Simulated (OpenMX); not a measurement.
# Nb in OpenMX: reference runs

Reference runs on Nb: the cell as given.

Program: OpenMX 3.8.5. These are calculated values, not measurements. Logs are shortened: lines on timing, memory, paths and dates and some standing lists are left out, and cuts for length are marked.

## (1) The cell of the first run

The cell holds a slab with vacuum, 5 atoms: a = 2.882 Å, b = 2.882 Å, c = 24.413 Å, α = 90.00°, β = 90.00°, γ = 109.47°.

The slab is cut from a database's or a generator's crystal, which needn't be the stable form of the element.

## (2) Single point, PBE (the (1 1 0) slab of Nb, cut from the database cell, not relaxed)

The input, Nb.dat:

```
System.CurrrentDirectory             ./
System.Name                          Nb
DATA.PATH                            ./DFT_DATA13
level.of.stdout                      1
level.of.fileout                     1
Species.Number                       2
<Definition.of.Atomic.Species
  Nb  Nb7.0-s3p2d2           Nb_PBE13
  E   H7.0-s2p1              E
Definition.of.Atomic.Species>

Atoms.Number                         7
Atoms.SpeciesAndCoordinates.Unit     FRAC
<Atoms.SpeciesAndCoordinates
    1  Nb    0.5000000000    0.5000000000    0.3072168604   6.500  6.500
    2  Nb    0.0000000000    0.0000000000    0.4036084302   6.500  6.500
    3  Nb    0.5000000000    0.5000000000    0.5000000000   6.500  6.500
    4  Nb    0.0000000000    0.0000000000    0.5963915698   6.500  6.500
    5  Nb    0.5000000000    0.5000000000    0.6927831396   6.500  6.500
    6  E     0.5000000000    0.5000000000    0.7829000853   0.000  0.000
    7  E     0.5000000000    0.5000000000    0.2170999147   0.000  0.000
Atoms.SpeciesAndCoordinates>

Atoms.UnitVectors.Unit               Ang
<Atoms.UnitVectors
     2.8820459413    0.0000000000   -0.0000000000
    -0.9606819804    2.7172189717    0.0000000000
     0.0000000000    0.0000000000   24.4127226284
Atoms.UnitVectors>

scf.XcType                           GGA-PBE
scf.SpinPolarization                 off
scf.ElectronicTemperature            580.226
scf.energycutoff                     400.0
scf.maxIter                          100
scf.EigenvalueSolver                 band
scf.Kgrid                            11 11 1
scf.Mixing.Type                      rmm-diisk
scf.Init.Mixing.Weight               0.05
scf.Min.Mixing.Weight                0.001
scf.Max.Mixing.Weight                0.3
scf.Mixing.History                   25
scf.Mixing.StartPulay                8
scf.criterion                        1.0e-8
MD.Type                              nomd
```

Potentials or basis: OpenMX 2013 PBE set, Nb7.0-s3p2d2, grid cutoff 400 Ry.

Launch:

```sh
$ openmx Nb.dat -nt 1 > Nb.std
```

Nb.out:

```text
Required cutoff energy (Ryd) for 3D-grids = 400.0000
      Used cutoff energy (Ryd) for 3D-grids = 383.3123, 383.3123, 400.8338
  Num. of grids of a-, b-, and c-axes = 32, 32, 294

  Num.Grid1.    32
  Num.Grid2.    32
  Num.Grid3.   294

  Cell_Volume =   1290.144222032615 (Bohr^3)
  GridVol     =      0.004285396146 (Bohr^3)
  Cell vectors (bohr) of the grid cell (gtv)
    gtv_a =  0.170196159861,  0.000000000000, -0.000000000000
    gtv_b = -0.056732053285,  0.160462478359,  0.000000000000
    gtv_c =  0.000000000000,  0.000000000000,  0.156916178241
    |gtv_a| =  0.170196159861
    |gtv_b| =  0.170196159860
    |gtv_c| =  0.156916178241

***********************************************************

***********************************************************
                  SCF history at MD= 1
***********************************************************

   SCF=   1  NormRD=  1.000000000000  Uele= -69.950924258125
   SCF=   2  NormRD=  8.901446723327  Uele= -67.280870561964
   SCF=   3  NormRD=  8.825844450832  Uele= -67.286078377088
   SCF=   4  NormRD=  3.253380475101  Uele= -67.621874954449
   SCF=   5  NormRD=  1.399547279813  Uele= -67.798325990351
   SCF=   6  NormRD=  1.020326516144  Uele= -67.885270184751
   SCF=   7  NormRD=  0.853239664534  Uele= -67.962757819993
   SCF=   8  NormRD=  0.573972415656  Uele= -67.992824273140
   SCF=   9  NormRD=  6.540445289163  Uele= -68.861216105559
   SCF=  10  NormRD=  0.105632850511  Uele= -68.164967868392
[... 7 lines left out ...]
   SCF=  18  NormRD=  0.000122143811  Uele= -68.054104764261
   SCF=  19  NormRD=  0.000201374811  Uele= -68.054009837870
   SCF=  20  NormRD=  0.000015331211  Uele= -68.054006698807
   SCF=  21  NormRD=  0.000003075090  Uele= -68.054010707401
   SCF=  22  NormRD=  0.000001150543  Uele= -68.054011287795
   SCF=  23  NormRD=  0.000000682360  Uele= -68.054011427386
   SCF=  24  NormRD=  0.000000348769  Uele= -68.054011533928
   SCF=  25  NormRD=  0.000000200583  Uele= -68.054011578920
   SCF=  26  NormRD=  0.000000034749  Uele= -68.054011631544
   SCF=  27  NormRD=  0.000000005468  Uele= -68.054011640114

***********************************************************
        Total energy (Hartree) at MD = 1
***********************************************************

  Uele.        -68.054011640114

  Ukin.         89.722134484990
  UH0.       -3248.631476644723
  UH1.           0.021105892694
  Una.        -150.625656124835
  Unl.          37.674986406933
  Uxc0.        -22.018844652051
  Uxc1.        -22.018844652051
  Ucore.      3023.296275223695
  Uhub.          0.000000000000
  Ucs.           0.000000000000
  Uzs.           0.000000000000
  Uzo.           0.000000000000
  Uef.           0.000000000000
  UvdW           0.000000000000
  Utot.       -292.580320065347

  Note:
[... 19 lines left out ...]
  (see also PRB 72, 045121(2005) for the energy contributions)

  Chemical potential (Hartree)      -0.200257578669

***********************************************************
           Eigenvalues (Hartree) of SCF KS-eq.
***********************************************************

   Chemical Potential (Hatree) =  -0.20025757866918
   Number of States            =  64.99999999999999
   Eigenvalues
              Up-spin           Down-spin

   kloop=0
   k1=  -0.45454 k2=  -0.45455 k3=   0.00000

    1   -2.19821457356188  -2.19821457356188
    2   -2.19820181056056  -2.19820181056056
    3   -2.18855537713817  -2.18855537713817
    4   -2.18711407893000  -2.18711407893000
    5   -2.18396691626123  -2.18396691626123
    6   -1.34405127265534  -1.34405127265534
[... 33 lines left out ...]
   40   -0.04305141386999  -0.04305141386999
   41   -0.03214520622715  -0.03214520622715
   [... 64 higher levels ...]

   kloop=1
   k1=  -0.45454 k2=  -0.36364 k3=   0.00000

    1   -2.19850464649277  -2.19850464649277
    2   -2.19849939557731  -2.19849939557731
    3   -2.18867712177935  -2.18867712177935
    4   -2.18756077457670  -2.18756077457670
    5   -2.18459784680683  -2.18459784680683
    6   -1.34159833261275  -1.34159833261275
[... 33 lines left out ...]
   40   -0.07721016271393  -0.07721016271393
   41   -0.07262079347039  -0.07262079347039
   [... 64 higher levels ...]

   [... 58 further k-points ...]

   kloop=60
   k1=   0.00000 k2=  -0.00000 k3=   0.00000

    1   -2.20543154968910  -2.20543154968910
    2   -2.20538661956492  -2.20538661956492
    3   -2.19623989270094  -2.19623989270094
    4   -2.19397944631632  -2.19397944631632
    5   -2.19030137004699  -2.19030137004699
    6   -1.34159127838980  -1.34159127838980
[... 33 lines left out ...]
   40   -0.10465895521602  -0.10465895521602
   41   -0.10283994723025  -0.10283994723025
   [... 64 higher levels ...]

***********************************************************
                   Mulliken populations
***********************************************************

  Total spin moment (muB)   0.000000000

                    Up spin      Down spin     Sum           Diff
      1   Nb      6.485133339  6.485133339  12.970266677   0.000000000
      2   Nb      6.491273866  6.491273866  12.982547731   0.000000000
      3   Nb      6.497216485  6.497216485  12.994432971   0.000000000
      4   Nb      6.491273866  6.491273866  12.982547731   0.000000000
      5   Nb      6.485133339  6.485133339  12.970266677   0.000000000
      6    E      0.024984553  0.024984553   0.049969106   0.000000000
      7    E      0.024984553  0.024984553   0.049969106   0.000000000

 Sum of MulP: up   =    32.50000 down          =    32.50000
              total=    65.00000 ideal(neutral)=    65.00000

  Decomposed Mulliken populations

    1   Nb          Up spin      Down spin     Sum           Diff
            multiple
  s           0    0.999905233  0.999905233   1.999810467   0.000000000
   sum over m      0.999905233  0.999905233   1.999810467   0.000000000
  s           1    0.342965006  0.342965006   0.685930013   0.000000000
   sum over m      0.342965006  0.342965006   0.685930013   0.000000000
  s           2    0.008029989  0.008029989   0.016059977   0.000000000
   sum over m      0.008029989  0.008029989   0.016059977   0.000000000
   sum over m+mul  1.350900228  1.350900228   2.701800457   0.000000000
  px          0    0.992210947  0.992210947   1.984421894   0.000000000
  py          0    0.992629597  0.992629597   1.985259194   0.000000000
  pz          0    0.994690371  0.994690371   1.989380741   0.000000000
   sum over m      2.979530914  2.979530914   5.959061829   0.000000000
  px          1    0.078577020  0.078577020   0.157154041   0.000000000
  py          1    0.089919063  0.089919063   0.179838126   0.000000000
  pz          1    0.085785728  0.085785728   0.171571456   0.000000000
   sum over m      0.254281811  0.254281811   0.508563623   0.000000000
   sum over m+mul  3.233812726  3.233812726   6.467625451   0.000000000
  d3z^2-r^2   0    0.371319957  0.371319957   0.742639914   0.000000000
  dx^2-y^2    0    0.426647520  0.426647520   0.853295040   0.000000000
  dxy         0    0.382577560  0.382577560   0.765155121   0.000000000
  dxz         0    0.365934860  0.365934860   0.731869719   0.000000000
  dyz         0    0.378478512  0.378478512   0.756957023   0.000000000
   sum over m      1.924958408  1.924958408   3.849916816   0.000000000
  d3z^2-r^2   1   -0.002413168 -0.002413168  -0.004826336   0.000000000
  dx^2-y^2    1    0.000040610  0.000040610   0.000081220   0.000000000
  dxy         1   -0.007477286 -0.007477286  -0.014954572   0.000000000
  dxz         1   -0.008067220 -0.008067220  -0.016134439   0.000000000
  dyz         1   -0.006620960 -0.006620960  -0.013241920   0.000000000
   sum over m     -0.024538024 -0.024538024  -0.049076047   0.000000000
   sum over m+mul  1.900420384  1.900420384   3.800840769   0.000000000
[... 129 lines left out ...]
    6    E          Up spin      Down spin     Sum           Diff
            multiple
  s           0    0.011083563  0.011083563   0.022167125   0.000000000
   sum over m      0.011083563  0.011083563   0.022167125   0.000000000
  s           1    0.006196221  0.006196221   0.012392441   0.000000000
   sum over m      0.006196221  0.006196221   0.012392441   0.000000000
   sum over m+mul  0.017279783  0.017279783   0.034559566   0.000000000
  px          0    0.005774474  0.005774474   0.011548949   0.000000000
  py          0    0.006477460  0.006477460   0.012954921   0.000000000
  pz          0   -0.004547165 -0.004547165  -0.009094329   0.000000000
   sum over m      0.007704770  0.007704770   0.015409540   0.000000000
   sum over m+mul  0.007704770  0.007704770   0.015409540   0.000000000

    7    E          Up spin      Down spin     Sum           Diff
            multiple
  s           0    0.011083563  0.011083563   0.022167125   0.000000000
   sum over m      0.011083563  0.011083563   0.022167125   0.000000000
  s           1    0.006196221  0.006196221   0.012392441   0.000000000
   sum over m      0.006196221  0.006196221   0.012392441   0.000000000
   sum over m+mul  0.017279783  0.017279783   0.034559566   0.000000000
  px          0    0.005774474  0.005774474   0.011548949   0.000000000
  py          0    0.006477460  0.006477460   0.012954921   0.000000000
  pz          0   -0.004547165 -0.004547165  -0.009094329   0.000000000
   sum over m      0.007704770  0.007704770   0.015409540   0.000000000
   sum over m+mul  0.007704770  0.007704770   0.015409540   0.000000000

***********************************************************
       xyz-coordinates (Ang) and forces (Hartree/Bohr)
***********************************************************

<coordinates.forces
  7
    1    Nb     0.96068   1.35861   7.50000   0.000000000007  0.000000000001  0.009150640314
    2    Nb     0.00000   0.00000   9.85318   0.000000000021  0.000000000003 -0.006954583944
    3    Nb     0.96068   1.35861  12.20636   0.000000000002 -0.000000000008  0.000000000025
    4    Nb     0.00000   0.00000  14.55954   0.000000000020  0.000000000003  0.006954583907
    5    Nb     0.96068   1.35861  16.91272   0.000000000007  0.000000000001 -0.009150640317
    6     E     0.96068   1.35861  19.11272  -0.000000000028  0.000000000001  0.000401314434
    7     E     0.96068   1.35861   5.30000  -0.000000000028  0.000000000001 -0.000401314434
coordinates.forces>

***********************************************************
       Fractional coordinates of the final structure
***********************************************************

     1     Nb     0.50000000000000   0.50000000000000   0.30721686040000
     2     Nb     0.00000000000000   0.00000000000000   0.40360843020000
     3     Nb     0.50000000000000   0.50000000000000   0.50000000000000
     4     Nb     0.00000000000000   0.00000000000000   0.59639156980000
     5     Nb     0.50000000000000   0.50000000000000   0.69278313960000
     6      E     0.50000000000000   0.50000000000000   0.78290008530000
     7      E     0.50000000000000   0.50000000000000   0.21709991470000
```

It took 6.7 min on 1 thread of Arm Neoverse N1, shared host; peak memory 1.5 GiB.

Results:

```
Free energy            : -7961.5773 eV
Largest force          : 0.471 eV/Å
Band gap on the k mesh : none (metal or under the smearing width)
Work function          : 4.35 eV
```

Forces on the atoms (eV/Å):
```
Nb   0.000  0.000  0.471
Nb   0.000  0.000 -0.358
Nb   0.000  0.000  0.000
Nb   0.000  0.000  0.358
Nb   0.000  0.000 -0.471
```

Caveat: the basis of atomic orbitals isn't converged, which shifts pressures, moduli and gaps.
